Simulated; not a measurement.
# H: response to strain

Aim: deform H (z strained by +1 % at fixed volume) and compute stress, forces and field gradients with LAPW, PAW and all-electron datasets made for the crystal.

Method: DFT r²SCAN, scalar-relativistic.

1 further run of the same task is left out (it didn't finish).

**1. The system as given**

Symmetry: I4/mmm, No. 139, tetragonal system. Conventional cell: a = 3.383 Å, b = 3.383 Å, c = 4.117 Å, α = 90.00°, β = 90.00°, γ = 90.00°. Around H (site symmetry 4mm) lie 1 H at 0.74 Å.

As a file:

```cif
data_structure
_symmetry_space_group_name_H-M 'I4/mmm'
_symmetry_Int_Tables_number 139
_cell_length_a 3.3831
_cell_length_b 3.3831
_cell_length_c 4.1169
_cell_angle_alpha 90.000
_cell_angle_beta 90.000
_cell_angle_gamma 90.000
_cell_volume 47.12
loop_
_atom_site_label
_atom_site_type_symbol
_atom_site_symmetry_multiplicity
_atom_site_Wyckoff_symbol
_atom_site_fract_x
_atom_site_fract_y
_atom_site_fract_z
_atom_site_occupancy
H1 H 4 e 0.00000 0.00000 0.90986 1
```

The file gives the conventional cell by its symmetry; the runs use the cell typed in the input.

Atoms are numbered in the order of the input: H1, H2.

**2. The deformed structure**

Space group I4/mmm before, I4/mmm after.

**3. Full-potential LAPW**

Contents of input.yaml:

```yaml
crystal:
  lattice:
    - [-1.6831397062, 1.6831397062, 2.0790587299]
    - [1.6831397062, -1.6831397062, 2.0790587299]
    - [1.6831397062, 1.6831397062, -2.0790587299]
  atoms:
    - { symbol: H, position: [0.90986229, 0.90986229, 0.0] }
    - { symbol: H, position: [0.09013771, 0.09013771, 0.0] }
kpoints:
  mp_grid: { grid: [12, 12, 12] }
scf:
  occupations: { method: fermi_dirac, width: 0.01 }
hamiltonian:
  xc: r2scan
  pseudopotentials: { kind: all_electron, lapw: { basis_error: 0.0005 } }
output:
  forces: true
  stress: true
  eigenvalues: true
```

What it wrote, cut to the lines that bear on the results:

```text
LAPW: plane waves up to 14.474 Å⁻¹, error target 5.0e-4 eV per atom; small_component_spin mean_spin; H in spheres of 0.375 Å, 1 of its electrons in bands, Dirac shells []
[...]
Pseudopotentials: kind: all_electron
Pseudopotential: H, LAPW, valence charge 1, Koelling and Harmon's equation, gaussian nucleus
Functional definition: r2SCAN
[...]
Crystal: 2 atoms, lattice volume = 23.560 Å³
Basis set: ecut = 798.2087257635746 eV, 1193 PW (Γ), exchange–correlation at level 3
Bands: 5, of which v1, the nominal top of the filled ones, is band 1 counted from 1 (0 counted from 0)
Symmetry: 16 space group operations
Space group: I4/mmm (ITA 139), of the structure as read, at distance tolerance 2.9e-5 Å
k-points: 163 of 1728
[...]
SCF iter   1: F=—  HF=-32.350695 eV  |F-HF|=—  |Δ(HF+E_count)|=         —  Δρ=8.40e-2  dr2=1.29e0  dr2_τ=3.76e-2  ethr=6.45e-2  ⟨swp⟩=2.0  Hψ=5686  notcnv=0
[...]
the basis was enlarged: its passes take 9.9 KiB over the memory plan, 1 of 1 planned eigensolver slots
SCF iter   5: F=-31.880384 eV  HF=-31.880384 eV  |F-HF|=9.38e-8  |Δ(HF+E_count)|=   1.05e-5  Δρ=1.36e-5  dr2=3.74e-8  dr2_τ=8.79e-9  ethr=2.53e-7  ⟨swp⟩=3.0  Hψ=2445  notcnv=0
[...]
SCF converged after 5 iterations
Free energy (F): -31.880384 eV
[...]
E sigma→0 (E₀):  -31.880384 eV
Fermi energy:    -3.609867 eV
[...]
--- Forces (eV/Å), atoms counted from 1 ---
  atom   1  H      0.00000000     0.00000000     0.27416765
  atom   2  H      0.00000000     0.00000000    -0.27416765
[...]
--- Stress (GPa, compression-positive) ---
        0.185301       0.000000       0.000000
        0.000000       0.185301      -0.000000
        0.000000      -0.000000      -1.140179
  P = ⅓ Tr σ = -0.2565 GPa (-2.565 kbar)
--- Band table (eV; the first three rows and the last of 163) ---
  k-point 0: bands = ["-10.7944", "6.2851", "9.3325", "16.0740", "16.0740"]
[...]
```

Wall time 12 s (1 thread, shared host).

This run gives: pressure -0.26 GPa; gap on the k mesh 9.59 eV; largest force 0.274 eV/Å.

**4. Frozen-core PAW**

Changes to input.yaml since step 3:

```diff
@@ -14,3 +14,3 @@
   xc: r2scan
-  pseudopotentials: { kind: all_electron, lapw: { basis_error: 0.0005 } }
+  pseudopotentials: { kind: paw }
 output:
@@ -19 +19,2 @@
   eigenvalues: true
+  efg: { contact_densities: true }
```

What it wrote, cut to the lines that bear on the results:

```text
[...]
Pseudopotentials: kind: paw
Pseudopotential: H, paw, valence charge 1, recommended cutoff 500 eV (meta_gga)
[... 1 set-up line as earlier in the session ...]
[...]
Crystal: 2 atoms, lattice volume = 23.560 Å³
Basis set: ecut = 500 eV, 619 PW (Γ), exchange–correlation on 96×96×96 points (64 copies of the dense FFT grid, shifted against one another)
Bands: 5, of which v1, the nominal top of the filled ones, is band 1 counted from 1 (0 counted from 0)
[... 2 set-up lines as earlier in the session ...]
k-points: 163 of 1728
[...]
SCF iter   1: F=—  HF=-31.939234 eV  |F-HF|=—  |Δ(HF+E_count)|=         —  Δρ=1.63e-3  dr2=3.17e-4  dr2_τ=1.20e-2  ethr=1.77e-3  ⟨swp⟩=3.9  Hψ=7422  notcnv=0
[...]
SCF converged after 6 iterations
Free energy (F): -31.882454 eV
[...]
E sigma→0 (E₀):  -31.882454 eV
Fermi energy:    -3.607543 eV
[...]
--- Forces (eV/Å), atoms counted from 1 ---
  atom   1  H     -0.00000000    -0.00000000     0.27055095
  atom   2  H     -0.00000000     0.00000000    -0.27055095
[...]
--- Stress (GPa, compression-positive) ---
        0.199064      -0.000000       0.000000
       -0.000000       0.199064       0.000000
        0.000000      -0.000000      -1.119115
  P = ⅓ Tr σ = -0.2403 GPa (-2.403 kbar)
--- PAW observables at the nuclei: V_zz in 10²¹ V/m², potentials from the cell's mean, atoms counted from 1 ---
  atom   1  H  V_zz =    +3.130026   η = 0.0000   by run symmetry: allowed
            electrostatic potential = -31.710330 V   contact ρ = 3.088497 e/Å³
  atom   2  H  V_zz =    +3.130026   η = 0.0000   by run symmetry: allowed
            electrostatic potential = -31.710330 V   contact ρ = 3.088497 e/Å³
--- Band table (eV; the first three rows and the last of 163) ---
  k-point 0: bands = ["-10.7928", "6.2873", "9.3363", "16.0749", "16.0749"]
[...]
```

Run time: 2.6 s. Hardware: 1 thread, shared host.

In short: pressure -0.24 GPa; gap on the k mesh 9.59 eV; largest force 0.271 eV/Å; Vzz H1 3.13 (η = 0.00) (10²¹ V/m²).

**5. Datasets made for this crystal**

Changes to input.yaml since step 4:

```diff
@@ -14,3 +14,3 @@
   xc: r2scan
-  pseudopotentials: { kind: paw }
+  pseudopotentials: { kind: all_electron, datasets: crystal }
 output:
```

What it wrote, cut to the lines that bear on the results:

```text
[...]
[... 1 set-up line as earlier in the session ...]
Pseudopotential: H, paw, valence charge 1, recommended cutoff 1060 eV (normal), Koelling and Harmon's equation, gaussian nucleus
[... 1 set-up line as earlier in the session ...]
[...]
Crystal: 2 atoms, lattice volume = 23.560 Å³
Basis set: ecut = 1060 eV, 1835 PW (Γ), exchange–correlation on 135×135×135 points (27 copies of the dense FFT grid, shifted against one another)
Bands: 5, of which v1, the nominal top of the filled ones, is band 1 counted from 1 (0 counted from 0)
[... 2 set-up lines as earlier in the session ...]
k-points: 163 of 1728
[...]
SCF iter   1: F=—  HF=-32.345391 eV  |F-HF|=—  |Δ(HF+E_count)|=         —  Δρ=8.67e-2  dr2=1.33e0  dr2_τ=3.06e-2  ethr=6.63e-2  ⟨swp⟩=2.0  Hψ=5857  notcnv=0
[...]
Fermi energy:    -3.609318 eV
[...]
  The terms above E_closure are by the made datasets' own strengths, without shells solved beside the bands.
--- Forces (eV/Å), atoms counted from 1 ---
  atom   1  H      0.00000000     0.00000000     0.27457454
  atom   2  H      0.00000000     0.00000000    -0.27457454
[...]
--- Stress (GPa, compression-positive) ---
        0.191620       0.000000      -0.000000
        0.000000       0.191620      -0.000000
        0.000000      -0.000000      -1.146912
  P = ⅓ Tr σ = -0.2546 GPa (-2.546 kbar)
--- PAW observables at the nuclei: V_zz in 10²¹ V/m², potentials from the cell's mean, atoms counted from 1 ---
  atom   1  H  V_zz =    +3.052367   η = 0.0000   by run symmetry: allowed
            electrostatic potential = -31.693116 V   contact ρ = 3.100385 e/Å³
  atom   2  H  V_zz =    +3.052367   η = 0.0000   by run symmetry: allowed
            electrostatic potential = -31.693116 V   contact ρ = 3.100385 e/Å³
--- Band table (eV; the first three rows and the last of 163) ---
  k-point 0: bands = ["-10.7942", "6.2855", "9.3326"]
[...]
```

Run time: 28 s. Hardware: 1 thread, shared host.

Read from it: pressure -0.25 GPa; largest force 0.275 eV/Å; Vzz H1 3.05 (η = 0.00) (10²¹ V/m²).

**6. Stress and forces compared**

Stress (GPa, compression positive):

```tsv
method	xx	yy	zz	yz	xz	xy
LAPW	0.19	0.19	-1.14	0.00	0.00	0.00
PAW	0.20	0.20	-1.12	0.00	0.00	0.00
crystal datasets	0.19	0.19	-1.15	0.00	0.00	0.00
```

Forces (eV/Å):

```tsv
atom	LAPW x	LAPW y	LAPW z	PAW x	PAW y	PAW z	crystal datasets x	crystal datasets y	crystal datasets z
H1	0.000	0.000	0.274	0.000	0.000	0.271	0.000	0.000	0.275
H2	0.000	0.000	-0.274	0.000	0.000	-0.271	0.000	0.000	-0.275
```

```
          method  pressure (GPa)  gap on the k mesh (eV)  largest force (eV/Å)  Vzz H1 (10²¹ V/m²)  SCF cycles, all passes   time
            LAPW           -0.26                    9.59                 0.274                   –                       5   12 s
             PAW           -0.24                    9.59                 0.271                3.13                       6  2.6 s
crystal datasets           -0.25                       –                 0.275                3.05                       6   28 s
```

**7. Summary of results**

```
                                 quantity                                              value
                                 pressure  LAPW -0.26, PAW -0.24, crystal datasets -0.25 GPa
largest shear or deviatoric stress (LAPW)                                           0.88 GPa
```

**Reading.** The largest part of the stress beyond the pressure is 0.88 GPa in size, in the zz component; the atoms are carried along and not relaxed. No run of the undeformed cell stands beside it, so the pressure holds what the given cell had before the change. PAW: stress within 0.02 GPa of LAPW, forces within 4 meV/Å. Crystal datasets: stress within 0.01 GPa of LAPW, forces within 1 meV/Å.
